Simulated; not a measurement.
The cell is COD entry 9008846, as deposited and not checked against the literature; nothing was relaxed.

An input for GaP: DFT, PBE, all-electron LAPW, scalar-relativistic.

```yaml
crystal:
  lattice:
    - [0.0, 2.72525, 2.72525]
    - [2.72525, 0.0, 2.72525]
    - [2.72525, 2.72525, 0.0]
  atoms:
    - { symbol: Ga, position: [0.0, 0.0, 0.0] }
    - { symbol: P, position: [0.75, 0.75, 0.75] }
kpoints:
  mp_grid: { grid: [10, 10, 10] }
  band_path:
    path:
      - [0.0, 0.0, 0.0]
      - [-0.5, -0.5, 0.0]
      - [-0.375, -0.375, 0.25]
      - [-0.375, 0.0, 0.375]
      - [0.0, 0.0, 0.0]
      - [0.0, 0.0, 0.5]
      - [-0.5, -0.25, 0.25]
      - [-0.5, -0.5, 0.0]
    npoints: 8
scf:
  occupations: { method: fermi_dirac, width: 0.05 }
hamiltonian:
  xc: pbe
  pseudopotentials: { kind: all_electron, lapw: { basis_error: 0.0005 } }
output:
  forces: true
  stress: true
  eigenvalues: true
  populations: true
  dos: { projected: true, de: 0.2, e_range: [-14, 8] }
```

Set-up and iterations as logged by the program (the results part is left out, to be predicted):

```
Ga: projections on atomic orbitals take those of the free atom 1s2 2s2 2p6 3s2 3p6 3d10 4s2 4p1, of charge +0.00 (hamiltonian.pseudopotentials.projection_atoms)
P: projections on atomic orbitals take those of the free atom 1s2 2s2 2p6 3s2 3p3, of charge +0.00 (hamiltonian.pseudopotentials.projection_atoms)
LAPW: plane waves up to 8.918 Å⁻¹, error target 5.0e-4 eV per atom; small_component_spin mean_spin; P in spheres of 1.065 Å, 13 of its electrons in bands, Dirac shells []; Ga in spheres of 1.295 Å, 21 of its electrons in bands, Dirac shells []
Engine: dft
Pseudopotentials: kind: all_electron
Pseudopotential: Ga, LAPW, valence charge 21, Koelling and Harmon's equation, gaussian nucleus
Pseudopotential: P, LAPW, valence charge 13, Koelling and Harmon's equation, gaussian nucleus
Functional definition: PBE
  parameter kappa = 0.804
  parameter beta = 0.06672455060314922
  exchange = pbe_x(kappa = kappa, mu = beta*pi^2/3)
  correlation = pbe_c(beta = beta)
Crystal: 2 atoms, lattice volume = 40.481 Å³
Basis set: ecut = 302.9884361606828 eV, 531 PW (Γ), exchange–correlation at level 2
Bands: 21, of which v1, the nominal top of the filled ones, is band 17 counted from 1 (16 counted from 0)
Symmetry: 24 space group operations
Space group: F-43m (ITA 216), of the structure as read, at distance tolerance 3.4e-5 Å
k-points: 47 of 1000 (time reversal used)
Non-local potential: Ga, projectors of the file, none
Non-local potential: P, projectors of the file, none
Initial density: superposition of atomic densities (chi_scale 0.1, normalization cell, long waves kept (reshape's long-wave potential 0.00 eV rms))
Initial wavefunctions: plane waves of lowest kinetic energy (no species holds an atomic orbital)
Functional: x = pbe(κ = 0.804, μ = 0.2195149727645171), c = pbe(β = 0.06672455060314922)
iter 1 solved again at ethr=2.47e-3 eV; its pass at ethr=1.00e-1 eV (dr2=8.41e-1 eV) is discarded
SCF iter   1: F=—  HF=-62209.941356 eV  |F-HF|=—  |Δ(HF+E_count)|=         —  Δρ=3.88e-2  dr2=8.42e-1  ethr=2.47e-3  ⟨swp⟩=2.0  Hψ=6740  notcnv=0
iter 2 solved again at ethr=2.34e-4 eV; its pass at ethr=2.47e-3 eV (dr2=7.97e-2 eV) is discarded
SCF iter   2: F=—  HF=-62209.700700 eV  |F-HF|=—  |Δ(HF+E_count)|=   2.41e-1  Δρ=1.53e-2  dr2=7.96e-2  ethr=2.34e-4  ⟨swp⟩=2.0  Hψ=5091  notcnv=0
SCF iter   3: F=—  HF=-62209.679111 eV  |F-HF|=—  |Δ(HF+E_count)|=   2.16e-2  Δρ=7.01e-3  dr2=1.57e-2  ethr=2.34e-4  ⟨swp⟩=2.0  Hψ=2890  notcnv=0
SCF iter   4: F=—  HF=-62209.675918 eV  |F-HF|=—  |Δ(HF+E_count)|=         —  Δρ=1.97e-3  dr2=1.47e-3  ethr=4.61e-5  ⟨swp⟩=2.0  Hψ=2727  notcnv=0
the basis was enlarged: its passes take 273.9 KiB over the memory plan, 1 of 1 planned eigensolver slots
SCF iter   5: F=—  HF=-62209.675264 eV  |F-HF|=—  |Δ(HF+E_count)|=   6.55e-4  Δρ=3.00e-4  dr2=2.41e-5  ethr=4.31e-6  ⟨swp⟩=2.0  Hψ=2716  notcnv=0
SCF iter   6: F=—  HF=-62209.675305 eV  |F-HF|=—  |Δ(HF+E_count)|=   4.14e-5  Δρ=4.66e-5  dr2=5.91e-7  ethr=7.08e-8  ⟨swp⟩=3.0  Hψ=2892  notcnv=0
SCF iter   7: F=-62209.675307 eV  HF=-62209.675307 eV  |F-HF|=1.14e-8  |Δ(HF+E_count)|=   1.47e-6  Δρ=4.42e-6  dr2=9.84e-9  ethr=1.74e-9  ⟨swp⟩=3.0  Hψ=2891  notcnv=0
```

(1) What pressure will this run report?

(2) Is there a band gap?

## Answers

(1) 2.48 GPa (positive in compression).

(2) 1.60 eV, indirect from Γ to the line Γ–X (-0.5, -0.5, 0).

The run behind this (2 atoms in its input) needed 25 s of wall time on one thread (processor not recorded). The program was a development build.
